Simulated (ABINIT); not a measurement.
# TaC (Fm-3m) in ABINIT: notebook

The runs below take TaC through single point, with r2SCAN, PBEsol, LDA.

All numbers are computed with ABINIT 10.8.3 (patched build); they aren't measurements. Logs are shortened: lines on timing, memory, paths and dates and some standing lists are left out, and cuts for length are marked. The log counts tension as positive stress, the text compression.

## (1) The structure

Symmetry: Fm-3m, No. 225, cubic system. The conventional cell has a = 4.446 Å, b = 4.446 Å, c = 4.446 Å, α = 90.00°, β = 90.00°, γ = 90.00°. Ta (site symmetry m-3m) has 6 C at 2.22 Å as nearest neighbours. C (site symmetry m-3m) has 6 Ta at 2.22 Å as nearest neighbours.

## (2) Single point, r2SCAN

run.abi reads:

```
# Pseudopotentials
pp_dirpath "./"
pseudos "Ta.GGA_PBE-JTH.xml, C.GGA_PBE-JTH.xml"

# Structure
acell 3.1437967492 3.1437967492 3.1437967492 Angstrom
rprim
     0.0000000000     0.7071067812     0.7071067812
     0.7071067812     0.0000000000     0.7071067812
     0.7071067812     0.7071067812     0.0000000000
ntypat 2
znucl 73 6
natom 2
typat 1 2
xred
     0.0000000000     0.0000000000     0.0000000000
     0.5000000000     0.5000000000     0.5000000000

# Plane-wave basis
ecut 24.0
pawecutdg 46.0

# k points
kptopt 1
ngkpt 13 13 13
nshiftk 1
shiftk 0.0 0.0 0.0

# Exchange and correlation
ixc -497498
usekden 1
pawxcdev 0

# Bands and occupations
nband 13
occopt 3
tsmear 0.05 eV

# SCF cycle
nstep 100
tolvrs 1.0e-7

# Output
iomode 3
prtwf 0
prteig 0
prtebands 0
enunit 1
prtden 1
prtvha 1
prtvclmb 1
prtpot 1
```

Potentials or basis: JTH PAW PBE v2.0.

Launch:

```sh
> abinit run.abi > log 2>&1
```

run.abo:

```text
.Version 10.8.3 of ABINIT
 Symmetries : space group Fm -3 m (#225); Bravais cF (face-center cubic)
================================================================================
 Values of the parameters that define the memory need of the present run
     intxc =       0    ionmov =       0      iscf =      17    lmnmax =      18
     lnmax =       6     mgfft =      30  mpssoang =       3    mqgrid =    3001
     natom =       2  nloc_mem =       2    nspden =       1   nspinor =       1
    nsppol =       1      nsym =      48    n1xccc =       1    ntypat =       2
    occopt =       3   xclevel =       2
       mpw =         866          nfft =       27000          nkpt =          84
 PAW method is used; the additional fine FFT grid is defined by:
   mgfftf=        40    nfftf =     64000
================================================================================
================================================================================

--------------------------------------------------------------------------------
------------- Echo of variables that govern the present computation ------------
--------------------------------------------------------------------------------
 -outvars: echo values of preprocessed input variables --------
            acell      5.9409148515E+00  5.9409148515E+00  5.9409148515E+00 Bohr
              amu      1.80947900E+02  1.20110000E+01
             ecut      2.40000000E+01 Hartree
           enunit           1
                       outvar_i_n : Printing only first  50 k-points.
              ixc     -497498
                       outvar_i_n : Printing only first  50 k-points.
         kptrlatt       13    0    0      0   13    0      0    0   13
          kptrlen      7.72318931E+01
            natom           2
            nband          13
            ngfft          30      30      30
          ngfftdg          40      40      40
             nkpt          84
            nstep         100
             nsym          48
           ntypat           2
                       prtocc : prtvol=0, do not print more k-points.
           occopt           3
        pawecutdg      4.60000000E+01 Hartree
         pawxcdev           0
        prtebands           0
           prteig           0
          prtkden           1
           prtpot           1
         prtvclmb           1
           prtvha           1
            prtwf           0
            rprim      0.0000000000E+00  7.0710678120E-01  7.0710678120E-01
                       7.0710678120E-01  0.0000000000E+00  7.0710678120E-01
                       7.0710678120E-01  7.0710678120E-01  0.0000000000E+00
          spgroup         225
           tolvrs      1.00000000E-07
           tsmear      1.83746611E-03 Hartree
            typat      1  2
          usekden           1
           useylm           1
                       outvars : Printing only first  50 k-points.
           xangst      0.0000000000E+00  0.0000000000E+00  0.0000000000E+00
                       2.2230000001E+00  2.2230000001E+00  2.2230000001E+00
            xcart      0.0000000000E+00  0.0000000000E+00  0.0000000000E+00
                       4.2008611780E+00  4.2008611780E+00  4.2008611780E+00
             xred      0.0000000000E+00  0.0000000000E+00  0.0000000000E+00
                       5.0000000000E-01  5.0000000000E-01  5.0000000000E-01
            znucl       73.00000    6.00000

================================================================================

 chkinp: Checking input parameters for consistency.

================================================================================
== DATASET  1 ==================================================================

--- !DatasetInfo
iteration_state: {dtset: 1, }
dimensions: {natom: 2, nkpt: 84, mband: 13, nsppol: 1, nspinor: 1, nspden: 1, mpw: 866, }
cutoff_energies: {ecut:  24.0, pawecutdg:  46.0, }
electrons: {nelect:   1.70000000E+01, charge:   0.00000000E+00, occopt:   3.00000000E+00, tsmear:   1.83746611E-03, }
meta: {optdriver: 0, ionmov: 0, optcell: 0, iscf: 17, paral_kgb: 0, }
...

 Real(R)+Recip(G) space primitive vectors, cartesian coordinates (Bohr,Bohr^-1):
 R(1)=  0.0000000  4.2008612  4.2008612  G(1)= -0.1190232  0.1190232  0.1190232
 R(2)=  4.2008612  0.0000000  4.2008612  G(2)=  0.1190232 -0.1190232  0.1190232
 R(3)=  4.2008612  4.2008612  0.0000000  G(3)=  0.1190232  0.1190232 -0.1190232
 Unit cell volume ucvol=  1.4826717E+02 bohr^3
 Angles (23,13,12)=  6.00000000E+01  6.00000000E+01  6.00000000E+01 degrees

 Coarse grid specifications (used for wave-functions):

 getcut: wavevector=  0.0000  0.0000  0.0000  ngfft=  30  30  30
         ecut(hartree)=     24.000   => boxcut(ratio)=   2.29234

 getcut : COMMENT -
  Note that boxcut > 2.2 ; recall that boxcut=Gcut(box)/Gcut(sphere) = 2
  is sufficient for exact treatment of convolution.
  Such a large boxcut is a waste : you could raise ecut
  e.g. ecut=   31.528960 Hartrees makes boxcut=2

 Fine grid specifications (used for densities):

 getcut: wavevector=  0.0000  0.0000  0.0000  ngfft=  40  40  40
         ecut(hartree)=     46.000   => boxcut(ratio)=   2.20527

 getcut : COMMENT -
  Note that boxcut > 2.2 ; recall that boxcut=Gcut(box)/Gcut(sphere) = 2
  is sufficient for exact treatment of convolution.
  Such a large boxcut is a waste : you could raise ecut
  e.g. ecut=   55.927201 Hartrees makes boxcut=2

--- Pseudopotential description ------------------------------------------------
- pspini: atom type   1  psp file is ./Ta.GGA_PBE-JTH.xml
 Pseudopotential format is: paw10
 basis_size (lnmax)=  6 (lmn_size= 18), orbitals=   0   0   1   1   2   2
 Spheres core radius: rc_sph= 2.41973345
 Shapefunction is SIN type: shapef(r)=[sin(pi*r/rshp)/(pi*r/rshp)]**2
 Radius for shape functions =  2.11065461
 Compensation charge density is not taken into account in XC energy/potential

- pspini: atom type   2  psp file is ./C.GGA_PBE-JTH.xml
 Pseudopotential format is: paw10
 basis_size (lnmax)=  4 (lmn_size=  8), orbitals=   0   0   1   1
 Spheres core radius: rc_sph= 1.50736703
 Shapefunction is SIN type: shapef(r)=[sin(pi*r/rshp)/(pi*r/rshp)]**2
 Radius for shape functions =  1.30052589
 Compensation charge density is not taken into account in XC energy/potential

   1.38181789E+03                                ecore*ucvol(ha*bohr**3)
--------------------------------------------------------------------------------

================================================================================

--- !BeginCycle
iteration_state: {dtset: 1, }
solver: {iscf: 17, nstep: 100, nline: 4, wfoptalg: 10, }
tolerances: {tolvrs: 1.00E-07, }
...

     iter   Etot(hartree)      deltaE(h)  residm     nres2
 ETOT  1  -20.264345664989    -2.026E+01 1.652E+01 7.756E+00
 ETOT  2  -22.833296840839    -2.569E+00 2.577E-01 1.575E+01
 ETOT  3  -22.811691418013     2.161E-02 1.065E-01 3.279E+00
 ETOT  4  -22.806968144686     4.723E-03 3.251E-02 9.736E-01
 ETOT  5  -22.805168722306     1.799E-03 6.971E-03 2.936E-02
 ETOT  6  -22.805448346524    -2.796E-04 4.624E-03 1.114E-02
 ETOT  7  -22.805460387329    -1.204E-05 2.024E-03 2.447E-03
 ETOT  8  -22.805455404134     4.983E-06 1.976E-03 8.905E-05
 ETOT  9  -22.805455708623    -3.045E-07 9.278E-04 2.634E-06
 ETOT 10  -22.805455736140    -2.752E-08 9.947E-04 1.858E-06
 ETOT 11  -22.805455738206    -2.066E-09 5.060E-04 2.555E-07
 ETOT 12  -22.805455738378    -1.717E-10 4.960E-04 1.620E-08

 At SCF step   12       nres2   =  1.62E-08 < tolvrs=  1.00E-07 =>converged.

Result for kinetic energy density :

--------------------------------------------------------------------------------
 Total kinetic energy density [Ha/Bohr^3]
)     Maximum=    7.8393E-01  at reduced coord.    0.5000    0.5000    0.5000
)     Minimum=    1.1131E-02  at reduced coord.    0.2500    0.2500    0.2500
   Integrated=    9.3059E+00
--------------------------------------------------------------------------------

 Cartesian components of stress tensor (hartree/bohr^3)
  sigma(1 1)= -1.90633091E-04  sigma(3 2)=  0.00000000E+00
  sigma(2 2)= -1.90633091E-04  sigma(3 1)=  0.00000000E+00
  sigma(3 3)= -1.90633091E-04  sigma(2 1)=  0.00000000E+00

--- !ResultsGS
iteration_state: {dtset: 1, }
comment   : Summary of ground state results
lattice_vectors:
- [  0.0000000,   4.2008612,   4.2008612, ]
- [  4.2008612,   0.0000000,   4.2008612, ]
- [  4.2008612,   4.2008612,   0.0000000, ]
lattice_lengths: [   5.94091,    5.94091,    5.94091, ]
lattice_angles: [ 60.000,  60.000,  60.000, ] # degrees, (23, 13, 12)
lattice_volume:   1.4826717E+02
convergence: {deltae: -1.717E-10, res2:  1.620E-08, residm:  4.960E-04, diffor: null, }
etotal    :  -2.28054557E+01
entropy   :   0.00000000E+00
fermie    :   1.86164086E-01
cartesian_stress_tensor: # hartree/bohr^3
- [ -1.90633091E-04,   0.00000000E+00,   0.00000000E+00, ]
- [  0.00000000E+00,  -1.90633091E-04,   0.00000000E+00, ]
- [  0.00000000E+00,   0.00000000E+00,  -1.90633091E-04, ]
pressure_GPa:   5.6086E+00
xred      :
- [  0.0000E+00,   0.0000E+00,   0.0000E+00, Ta]
- [  5.0000E-01,   5.0000E-01,   5.0000E-01,  C]
cartesian_forces: # hartree/bohr
- [ -0.00000000E+00,  -0.00000000E+00,  -0.00000000E+00, ]
- [ -0.00000000E+00,  -0.00000000E+00,  -0.00000000E+00, ]
force_length_stats: {min:   0.00000000E+00, max:   0.00000000E+00, mean:   0.00000000E+00, }
...

 Integrated electronic density in atomic spheres:
 ------------------------------------------------
 Atom  Sphere_radius  Integrated_density
    1        2.41973         10.71043881
    2        1.50737          2.54187669

================================================================================

 ----iterations are completed or convergence reached----

 Mean square residual over all n,k,spin=   70.068E-08; max=  49.598E-05
 reduced coordinates (array xred) for    2 atoms
       0.000000000000      0.000000000000      0.000000000000
       0.500000000000      0.500000000000      0.500000000000
 rms dE/dt=  0.0000E+00; max dE/dt=  0.0000E+00; dE/dt below (all hartree)
    1       0.000000000000      0.000000000000      0.000000000000
    2       0.000000000000      0.000000000000      0.000000000000

 cartesian coordinates (angstrom) at end:
    1      0.00000000000000     0.00000000000000     0.00000000000000
    2      2.22300000007384     2.22300000007384     2.22300000007384

 cartesian forces (hartree/bohr) at end:
    1     -0.00000000000000    -0.00000000000000    -0.00000000000000
    2     -0.00000000000000    -0.00000000000000    -0.00000000000000
 frms,max,avg= 0.0000000E+00 0.0000000E+00   0.000E+00  0.000E+00  0.000E+00 h/b

 cartesian forces (eV/Angstrom) at end:
    1     -0.00000000000000    -0.00000000000000    -0.00000000000000
    2     -0.00000000000000    -0.00000000000000    -0.00000000000000
 frms,max,avg= 0.0000000E+00 0.0000000E+00   0.000E+00  0.000E+00  0.000E+00 e/A
 length scales=  5.940914851507  5.940914851507  5.940914851507 bohr
              =  3.143796749200  3.143796749200  3.143796749200 angstroms
 Fermi (or HOMO) energy (eV) =   5.06578   Average Vxc (eV)= -13.90485
 Eigenvalues (   eV  ) for nkpt=  84  k points:
 kpt#   1, nband= 13, wtk=  0.00046, kpt=  0.0000  0.0000  0.0000 (reduced coord)
 -65.84522  -31.37252  -31.37252  -31.37252  -10.69054    3.68915    3.68915    3.68915
   4.41783    4.41783    4.41783    5.66260    5.66260
 prteigrs : prtvol=0 or 1, do not print more k-points.

--- !EnergyTerms
iteration_state     : {dtset: 1, }
comment             : Components of total free energy in Hartree
kinetic             :  9.30590017027168E+00
hartree             :  7.69764663045753E+00
xc                  : -9.68841313865029E+00
Ewald energy        : -5.72222969877764E+01
psp_core            :  9.31978355418690E+00
local_psp           : -8.08217472232643E+00
PAW spherical_terms :  2.58641894125402E+01
internal            : -2.28053650812968E+01
'-kT*entropy'       : -1.21695807635446E-04
total_energy        : -2.28054867771044E+01
total_energy_eV     : -6.20568909219401E+02
...

--- !EnergyTermsDC
iteration_state     : {dtset: 1, }
comment             : '"Double-counting" decomposition of free energy'
band_energy         : -1.23248693176470E+01
Ewald energy        : -5.72222969877764E+01
psp_core            :  9.31978355418690E+00
xc_dc               : -1.09909870244863E+01
PAW spherical_terms :  4.84130357331523E+01
internal            : -2.28053340425704E+01
'-kT*entropy'       : -1.21695807635446E-04
total_energy_dc     : -2.28054557383781E+01
total_energy_dc_eV  : -6.20568064612630E+02
...

--- !EnergyTermsWithPAWCore
iteration_state     : {dtset: 1, }
comment             : 'Components of total free energy, including PAW core contributions'
Total energy        : -1.56435606951831E+04
Total energy DC     : -1.56435606641444E+04
Total energy (eV)   : -4.25682972339075E+05
Total energy DC (eV): -4.25682971494468E+05
...

 Cartesian components of stress tensor (hartree/bohr^3)
  sigma(1 1)= -1.90633091E-04  sigma(3 2)=  0.00000000E+00
  sigma(2 2)= -1.90633091E-04  sigma(3 1)=  0.00000000E+00
  sigma(3 3)= -1.90633091E-04  sigma(2 1)=  0.00000000E+00

-Cartesian components of stress tensor (GPa)         [Pressure=  5.6086E+00 GPa]
- sigma(1 1)= -5.60861917E+00  sigma(3 2)=  0.00000000E+00
- sigma(2 2)= -5.60861917E+00  sigma(3 1)=  0.00000000E+00
- sigma(3 3)= -5.60861917E+00  sigma(2 1)=  0.00000000E+00

== END DATASET(S) ==============================================================
================================================================================

 -outvars: echo values of variables after computation  --------
            acell      5.9409148515E+00  5.9409148515E+00  5.9409148515E+00 Bohr
           etotal     -2.2805455738E+01
            fcart     -0.0000000000E+00 -0.0000000000E+00 -0.0000000000E+00
                      -0.0000000000E+00 -0.0000000000E+00 -0.0000000000E+00
            rprim      0.0000000000E+00  7.0710678120E-01  7.0710678120E-01
                       7.0710678120E-01  0.0000000000E+00  7.0710678120E-01
                       7.0710678120E-01  7.0710678120E-01  0.0000000000E+00
           strten     -1.9063309084E-04 -1.9063309084E-04 -1.9063309084E-04
                       0.0000000000E+00  0.0000000000E+00  0.0000000000E+00
           xangst      0.0000000000E+00  0.0000000000E+00  0.0000000000E+00
                       2.2230000001E+00  2.2230000001E+00  2.2230000001E+00
             xred      0.0000000000E+00  0.0000000000E+00  0.0000000000E+00
                       5.0000000000E-01  5.0000000000E-01  5.0000000000E-01
 Calculation completed.
```

It took 2.5 min on 1 thread of Arm Neoverse V1, shared host; peak memory 0.15 GiB.

What came out:

```yaml
Free_energy: -620.5681 eV
Pressure: 5.6 GPa
Band_gap_on_the_k_mesh: none (metal or under the smearing width)
Valence_electrons_inside_the_program's_atomic_spheres: Ta 10.71; C 2.54
```

Caveat: totals of a meta-GGA on PAW files have another zero than those of a GGA; the PAW data sets were made with another functional, which shifts forces and pressure a little.

[end of part 1 of 2]
